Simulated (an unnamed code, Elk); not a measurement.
## Where the states of Li$_{2}$Se lie

```
CELL_PARAMETERS angstrom
0.00000 3.00250 3.00250
3.00250 0.00000 3.00250
3.00250 3.00250 0.00000
ATOMIC_POSITIONS crystal
Li 0.25000 0.25000 0.25000
Li 0.75000 0.75000 0.75000
Se 0.00000 0.00000 0.00000
```

The conventional cell has a = 6.005 Å, b = 6.005 Å, c = 6.005 Å, α = 90.00°, β = 90.00°, γ = 90.00°. Around Li (atom 1) lie 4 Se at 2.60 Å. Se (atom 3) has 8 Li at 2.60 Å as nearest neighbours.

The cell is COD entry 1011373, as deposited and not checked against the literature; nothing was relaxed.

All numbers below come from DFT, PBE, all-electron APW+lo, Dirac cores, scalar-relativistic bands (Elk 11.2.3 with local patches).

Settings: a Γ-centred 8×8×8 k mesh, Fermi–Dirac smearing of 0.0136 eV, R·Kmax = 8 on the mean sphere radius, lmax = 10, no spin polarisation; the unnamed code's LAPW agrees with Elk's plain run of this crystal within 0.15 eV in the gap (where the two part, Elk's levels and gaps are left out).

States per eV and cell, averaged over 0.6 eV, from -12.0 to 6.9 eV, with energies (bin centres) from the valence-band top; empty bins are left out. The partial columns, the largest 3 alone, are parts inside the muffin-tin spheres by angular momentum, or the part between the spheres (interstitial), summed over atoms of an element.

| E (eV) | total | interstitial | Se p | Se s |
| --- | --- | --- | --- | --- |
| -11.8 | 0.00 | 0.00 | 0.00 | 0.00 |
| -11.2 | 2.22 | 0.46 | 0.00 | 1.73 |
| -10.7 | 1.24 | 0.25 | 0.00 | 0.98 |
| -3.1 | 0.05 | 0.03 | 0.02 | 0.00 |
| -2.6 | 1.51 | 0.79 | 0.63 | 0.01 |
| -2.0 | 1.93 | 0.95 | 0.86 | 0.01 |
| -1.4 | 2.72 | 1.20 | 1.37 | 0.01 |
| -0.8 | 3.03 | 1.22 | 1.67 | 0.00 |
| -0.3 | 1.11 | 0.41 | 0.67 | 0.00 |
| 0.3 | 0.02 | 0.01 | 0.01 | 0.00 |
| 3.2 | 0.07 | 0.06 | 0.00 | 0.00 |
| 3.8 | 0.37 | 0.28 | 0.02 | 0.02 |
| 4.4 | 0.97 | 0.71 | 0.07 | 0.06 |
| 4.9 | 1.64 | 1.18 | 0.12 | 0.09 |
| 5.5 | 0.59 | 0.42 | 0.03 | 0.03 |
| 6.1 | 2.55 | 1.75 | 0.12 | 0.05 |
| 6.7 | 2.34 | 1.58 | 0.14 | 0.04 |

Q: Which of the resolved shells contributes most in the top eV of the valence band?

A: Se p, with 58 % of all states there; Li p follows with 3 %.

Wall times with 3 atoms in the input: unnamed code, 9.6 s, on one thread (processor not recorded). The unnamed code was a development build.
